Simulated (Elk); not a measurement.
# AgCl (Chlorargyrite) (Fm-3m) in Elk: notebook

The runs below take AgCl (Chlorargyrite) through band structure, with LDA, PBEsol.

Program: Elk 11.2.3 (patched build). These are calculated values, not measurements. Logs are shortened: lines on timing, memory, paths and dates and some standing lists are left out, and cuts for length are marked.

**The experiment to reproduce.**

A printed reference work, data compilation reports, for a bulk crystal of AgCl: band gap 3.249 eV (indirect).

The results are compared with them further down.

## (1) The structure

The structure is cubic, space group Fm-3m (No. 225). Conventional cell: a = 5.470 Å, b = 5.470 Å, c = 5.470 Å, α = 90.00°, β = 90.00°, γ = 90.00°. Around Ag (site symmetry m-3m) lie 6 Cl at 2.73 Å. Cl (site symmetry m-3m) is surrounded by 6 Ag at 2.73 Å.

## (2) Band structure, LDA

elk.in

```
tasks
  0
  21

xctype
  3

rgkmax
  8.0

gmaxvr
  14.0

lmaxapw
  9

lmaxo
  8

nrmtscf
  1.5

nempty
  8

epspot
  1e-06

epsengy
  1e-05

maxscl
  120

stype
  3

swidth
  0.001837466

tforce
  .true.

plot1d
  10 80
  0.0 0.0 0.0
  0.5 0.0 0.5
  0.5 0.25 0.75
  0.375 0.375 0.75
  0.0 0.0 0.0
  0.5 0.5 0.5
  0.625 0.25 0.625
  0.5 0.25 0.75
  0.5 0.5 0.5
  0.375 0.375 0.75

sppath
  './'

avec
  0.00000000000 5.16840095085 5.16840095085
  5.16840095085 0.00000000000 5.16840095085
  5.16840095085 5.16840095085 0.00000000000

atoms
  2
  'Ag.in'
  1
  0.0000000000 0.0000000000 0.0000000000   0.000 0.000 0.000
  'Cl.in'
  1
  0.5000000000 0.5000000000 0.5000000000   0.000 0.000 0.000

ngridk
  8 8 8
```

Ag.in

```
 'Ag'                                       : spsymb
 'silver'                                   : spname
  -47.0000                                  : spzn
   196631.6998                              : spmass
  0.291730E-06    2.6000    45.2731    600    : rminsp, rmt, rmaxsp, nrmt
  15                                        : nstsp
   1   0   1   2.00000  T                   : nsp, lsp, ksp, occsp, spcore
   2   0   1   2.00000  T
   2   1   1   2.00000  T
   2   1   2   4.00000  T
   3   0   1   2.00000  T
   3   1   1   2.00000  T
   3   1   2   4.00000  T
   3   2   2   4.00000  T
   3   2   3   6.00000  T
   4   0   1   2.00000  F
   4   1   1   2.00000  F
   4   1   2   4.00000  F
   4   2   2   4.00000  F
   4   2   3   6.00000  F
   5   0   1   1.00000  F
   1                                        : apword
    0.1500   0  F                           : apwe0, apwdm, apwve
   0                                        : nlx
   6                                        : nlorb
   0   2                                    : lorbl, lorbord
    0.1500   0  F                           : lorbe0, lorbdm, lorbve
    0.1500   1  F
   1   2                                    : lorbl, lorbord
    0.1500   0  F                           : lorbe0, lorbdm, lorbve
    0.1500   1  F
   2   2                                    : lorbl, lorbord
    0.1500   0  F                           : lorbe0, lorbdm, lorbve
    0.1500   1  F
   0   2                                    : lorbl, lorbord
    0.1500   0  F                           : lorbe0, lorbdm, lorbve
   -3.4920   0  T
   1   2                                    : lorbl, lorbord
    0.1500   0  F                           : lorbe0, lorbdm, lorbve
   -2.0961   0  T
   2   2                                    : lorbl, lorbord
    0.1500   0  F                           : lorbe0, lorbdm, lorbve
   -0.2735   0  T
```

Cl.in

```
 'Cl'                                       : spsymb
 'chlorine'                                 : spname
  -17.0000                                  : spzn
   64626.86550                              : spmass
  0.485071E-06    2.2000    34.3879    400    : rminsp, rmt, rmaxsp, nrmt
   7                                        : nstsp
   1   0   1   2.00000  T                   : nsp, lsp, ksp, occsp, spcore
   2   0   1   2.00000  T
   2   1   1   2.00000  T
   2   1   2   4.00000  T
   3   0   1   2.00000  F
   3   1   1   2.00000  F
   3   1   2   3.00000  F
   1                                        : apword
    0.1500   0  F                           : apwe0, apwdm, apwve
   0                                        : nlx
  4    : nlorb
   0   2                                    : lorbl, lorbord
    0.1500   0  F                           : lorbe0, lorbdm, lorbve
    0.1500   1  F
   1   2                                    : lorbl, lorbord
    0.1500   0  F                           : lorbe0, lorbdm, lorbve
    0.1500   1  F
   0   2                                    : lorbl, lorbord
    0.1500   0  F                           : lorbe0, lorbdm, lorbve
   -0.7601   0  T
   2   2
    0.3000   0  F
    0.3000   1  F
```

Potentials or basis: APW+lo.

Launch:

```console
OMP_NUM_THREADS=2 elk
```

INFO.OUT:

```text
┌─────────────────────────┐
│ Elk code version 11.2.3 │
└─────────────────────────┘

All units are atomic (Hartree, Bohr, etc.)

┌─────────────────────────────────────────────────┐
│ Ground-state run starting from atomic densities │
└─────────────────────────────────────────────────┘

Lattice vectors :
   0.000000000       5.168400951       5.168400951
   5.168400951       0.000000000       5.168400951
   5.168400951       5.168400951       0.000000000

Reciprocal lattice vectors :
 -0.6078461566      0.6078461566      0.6078461566
  0.6078461566     -0.6078461566      0.6078461566
  0.6078461566      0.6078461566     -0.6078461566

Unit cell volume      :    276.1204604
Brillouin zone volume :   0.8983405761

Muffin-tin inner radius fraction :   0.1000000000E-01

Nuclei treated as point charges

Species : 1 (Ag)
 parameters loaded from : Ag.in
 name : silver
 nuclear charge    :   -47.00000000
 electronic charge :    47.00000000
 atomic mass :    196631.6998
 muffin-tin radius :    2.600000000
 number of radial points in muffin-tin :    897
 inner part over the whole radius :   0.9903506966E-02
 number on inner part of muffin-tin    :    645
 approximate nuclear radius :   0.8648227117E-04
 number of mesh points to nuclear radius :    334
 atomic positions (lattice), magnetic fields (Cartesian) :
  1 :   0.00000000  0.00000000  0.00000000    0.00000000  0.00000000  0.00000000

Species : 2 (Cl)
 parameters loaded from : Cl.in
 name : chlorine
 nuclear charge    :   -17.00000000
 electronic charge :    17.00000000
 atomic mass :    64626.86550
 muffin-tin radius :    2.200000000
 number of radial points in muffin-tin :    597
 inner part over the whole radius :   0.9857156709E-02
 number on inner part of muffin-tin    :    422
 approximate nuclear radius :   0.6305718926E-04
 number of mesh points to nuclear radius :    201
 atomic positions (lattice), magnetic fields (Cartesian) :
  1 :   0.50000000  0.50000000  0.50000000    0.00000000  0.00000000  0.00000000

Total number of atoms per unit cell :    2
Total muffin-tin volume :    118.2244147
 ratio of muffin-tin to unit cell volume :   0.4281624570

Spin treatment :
 spin-unpolarised

Number of Bravais lattice symmetries :   48
Number of crystal symmetries         :   48
Crystal has inversion symmetry
Real symmetric eigensolver will be used

k-point grid :      8     8     8
k-point offset :    0.000000000       0.000000000       0.000000000
k-point set is reduced with full crystal symmetry group
Total number of k-points :       29

Muffin-tin radius times maximum |G+k| :    8.000000000
 using average radius
Maximum |G+k| for APW functions       :    3.333333333
Maximum (1/2)|G+k|²                   :    5.555555556
Maximum |G| for potential and density :    14.00000000
Constant for pseudocharge density :    9
 order of it for each species :   16  16
 order of it for pair densities of each species (exact exchange by exxq0 0: 18) :   15  11
Radial integration step length :    1

G-vector grid sizes :     35    35    35
Number of G-vectors :    12675

Maximum angular momentum used for
 APW functions            :    9
 outer part of muffin-tin :    8
 inner part of muffin-tin :    2

Total nuclear charge    :   -64.00000000
Total core charge       :    38.00000000
Total valence charge    :    26.00000000
Total excess charge     :    0.000000000
Total electronic charge :    64.00000000

Effective Wigner radius, rₛ :    1.009896038

Number of empty states         :     16
Total number of valence states :     30
Total number of core states    :     38

Third-order local-orbitals added for an l without core states : T
Total number of local-orbitals :     33

Exchange-correlation functional :      3     0     0
 Perdew-Wang/Ceperley-Alder, Phys. Rev. B 45, 13244 (1992)
 gradient requirement :    0
 local density approximation (LDA)

Smearing type :    3
[... 16 lines left out ...]

Energies :
 Fermi                       :     0.13589041659355E-01
 sum of occupied eigenvalues :     -3449.0357298413
 electron kinetic            :      6016.8067672095
 core electron kinetic       :      5801.0770533000
 Coulomb                     :     -11618.474463835
 Coulomb potential           :     -9235.4420147183
 nuclear-nuclear             :     -638.22344352191
 electron-nuclear            :     -12739.571733916
 Madelung                    :     -7000.7534564756
 xc potential                :     -230.40048233252
 exchange                    :     -165.52285082251
 correlation                 :     -5.8085839385218
 electron entropic           :    -0.41818654918005E-05
 total energy                :     -5772.9991355682

Density of states at Fermi energy :   0.2051145285
 (states/Hartree/unit cell)

Estimated indirect band gap :   0.1679707390E-01
 from k-point 5 to k-point 1
Estimated direct band gap   :   0.9855950925E-01
 at k-point 1

Charges :
 core                        :    38.00000000
 valence                     :    26.00000000
 interstitial                :    2.547952977
 muffin-tins (core leakage)
  species : 1 (Ag)
   atom 1                    :    45.69985500     ( -0.1153498062E-05)
  species : 2 (Cl)
   atom 1                    :    15.75219202     (  0.1409112734E-04)
 total in muffin-tins        :    61.45204702
 total calculated charge     :    63.99990518
 total charge                :    64.00000000
 error                       :   0.9482432200E-04

┌─────────────────┐
│ Loop number : 2 │
└─────────────────┘

Energies :
 Fermi                       :     0.14540786982787E-01
 sum of occupied eigenvalues :     -3449.0034100782
 electron kinetic            :      6016.7601529515
 core electron kinetic       :      5801.0191664107
 Coulomb                     :     -11618.525849776
 Coulomb potential           :     -9235.3898890576
 nuclear-nuclear             :     -638.22344352191
 electron-nuclear            :     -12739.726129626
 Madelung                    :     -7000.8309052469
 xc potential                :     -230.37367397215
 exchange                    :     -165.52578437568
 correlation                 :     -5.8086537541783
 electron entropic           :    -0.39389637376644E-05
 total energy                :     -5773.1001388930

Density of states at Fermi energy :   0.1912083880
 (states/Hartree/unit cell)

Estimated indirect band gap :   0.1706146209E-01
 from k-point 5 to k-point 1
Estimated direct band gap   :   0.9913724346E-01
 at k-point 1

Charges :
 core                        :    38.00000000
 valence                     :    26.00000000
 interstitial                :    2.548037416
 muffin-tins (core leakage)
  species : 1 (Ag)
   atom 1                    :    45.70285772     ( -0.1153498566E-05)
  species : 2 (Cl)
   atom 1                    :    15.74910487     (  0.1409377633E-04)
 total in muffin-tins        :    61.45196258
 total calculated charge     :    63.99990527
 total charge                :    64.00000000
 error                       :   0.9473414732E-04

RMS change in Kohn-Sham potential (target) :   0.8300151613E-01 (  0.1000000000E-05)
Absolute change in total energy (target)   :   0.1010033248     (  0.1000000000E-04)

[... 12 loops left out; their totals and residuals stand in TOTENERGY.OUT and RMSDVS.OUT ...]

┌──────────────────┐
│ Loop number : 15 │
└──────────────────┘

Energies :
 Fermi                       :     0.13536618023831
 sum of occupied eigenvalues :     -3442.2144170473
 electron kinetic            :      6018.7009483033
 core electron kinetic       :      5801.3849096999
 Coulomb                     :     -11619.955251343
 Coulomb potential           :     -9233.7389136346
 nuclear-nuclear             :     -638.22344352191
 electron-nuclear            :     -12744.218578416
 Madelung                    :     -7003.0857945256
 xc potential                :     -227.17645171603
 exchange                    :     -165.60452465271
 correlation                 :     -5.8103314351746
 electron entropic           :    -0.10434734385144E-05
 total energy                :     -5772.6691601709

Density of states at Fermi energy :   0.4103586387E-01
 (states/Hartree/unit cell)

Estimated indirect band gap :   0.2260177043E-01
 from k-point 5 to k-point 1
Estimated direct band gap   :   0.1135331191
 at k-point 2

Charges :
 core                        :    38.00000000
 valence                     :    26.00000000
 interstitial                :    2.572320788
 muffin-tins (core leakage)
  species : 1 (Ag)
   atom 1                    :    45.81636625     ( -0.1153520270E-05)
  species : 2 (Cl)
   atom 1                    :    15.61131297     (  0.1393975668E-04)
 total in muffin-tins        :    61.42767921
 total calculated charge     :    63.99991021
 total charge                :    64.00000000
 error                       :   0.8979438680E-04

RMS change in Kohn-Sham potential (target) :   0.2103741497E-07 (  0.1000000000E-05)
Absolute change in total energy (target)   :   0.5914218491E-05 (  0.1000000000E-04)

Convergence targets achieved

┌──────────────────┐
│ Loop number : 16 │
└──────────────────┘

Energies :
 Fermi                       :     0.13536618494838
 sum of occupied eigenvalues :     -3442.2144164791
 electron kinetic            :      6018.7009489839
 core electron kinetic       :      5801.3849107540
 Coulomb                     :     -11619.955251440
 Coulomb potential           :     -9233.7389140516
 nuclear-nuclear             :     -638.22344352191
 electron-nuclear            :     -12744.218578342
 Madelung                    :     -7003.0857944141
 xc potential                :     -227.17645141139
 exchange                    :     -165.60452465495
 correlation                 :     -5.8103314351443
 electron entropic           :    -0.10434724352113E-05
 total energy                :     -5772.6691595896

Density of states at Fermi energy :   0.4103581860E-01
 (states/Hartree/unit cell)

Estimated indirect band gap :   0.2260177449E-01
 from k-point 5 to k-point 1
Estimated direct band gap   :   0.1135331236
 at k-point 2

Charges :
 core                        :    38.00000000
 valence                     :    26.00000000
 interstitial                :    2.572320800
 muffin-tins (core leakage)
  species : 1 (Ag)
   atom 1                    :    45.81636623     ( -0.1153519193E-05)
  species : 2 (Cl)
   atom 1                    :    15.61131297     (  0.1393975623E-04)
 total in muffin-tins        :    61.42767920
 total calculated charge     :    63.99991021
 total charge                :    64.00000000
 error                       :   0.8979438945E-04

┌──────────────────────────────┐
│ Self-consistent loop stopped │
└──────────────────────────────┘

Wrote STATE.OUT

Forces :
 species :    1 (Ag)
  atom :    1
   Hellmann-Feynman          :     0.00000000    0.00000000    0.00000000
   IBS                       :    -0.00000000   -0.00000000    0.00000000
   total force               :     0.00000000   -0.00000000    0.00000000
   total magnitude           :     0.00000000
 species :    2 (Cl)
  atom :    1
   Hellmann-Feynman          :     0.00000000   -0.00000000   -0.00000000
   IBS                       :    -0.00000000    0.00000000    0.00000000
   total force               :    -0.00000000    0.00000000   -0.00000000
   total magnitude           :     0.00000000
```

Run time: 13 s. Hardware: 2 threads of Arm Neoverse V1, shared host; peak memory 0.09 GiB.

What came out:

```yaml
Free_energy: -157082.3302 eV
Band_gap_on_the_k_mesh: 0.62 eV, indirect (least direct gap 3.09 eV)
Band_gap_along_the_path: 0.62 eV, indirect (least direct gap 2.89 eV)
```

Levels at the corners of the path, in eV from the valence-band top:
| point | band 10 | band 11 | band 12 | band 13 | band 14 | band 15 | band 16 | band 17 |
| --- | --- | --- | --- | --- | --- | --- | --- | --- |
| Γ | -2.65 | -2.48 | -2.48 | -2.48 | 0.62 | 10.56 | 10.56 | 10.56 |
| X | -2.44 | -2.13 | -2.13 | -2.03 | 2.02 | 7.74 | 8.53 | 11.47 |
| W | -2.17 | -2.13 | -2.13 | -1.35 | 4.03 | 7.66 | 7.66 | 7.74 |
| K | -2.20 | -2.01 | -1.81 | -1.16 | 3.33 | 7.02 | 7.95 | 9.62 |
| Γ | -2.65 | -2.48 | -2.48 | -2.48 | 0.62 | 10.56 | 10.56 | 10.56 |
| L | -2.27 | -1.93 | 0.00 | 0.00 | 3.84 | 6.54 | 7.30 | 7.30 |
| U | -2.20 | -2.01 | -1.81 | -1.16 | 3.33 | 7.02 | 7.95 | 9.62 |
| W | -2.17 | -2.13 | -2.13 | -1.35 | 4.03 | 7.66 | 7.66 | 7.74 |
| L | -2.27 | -1.93 | 0.00 | 0.00 | 3.84 | 6.54 | 7.30 | 7.30 |
| K | -2.20 | -2.01 | -1.81 | -1.16 | 3.33 | 7.02 | 7.95 | 9.62 |

[end of part 1 of 2]
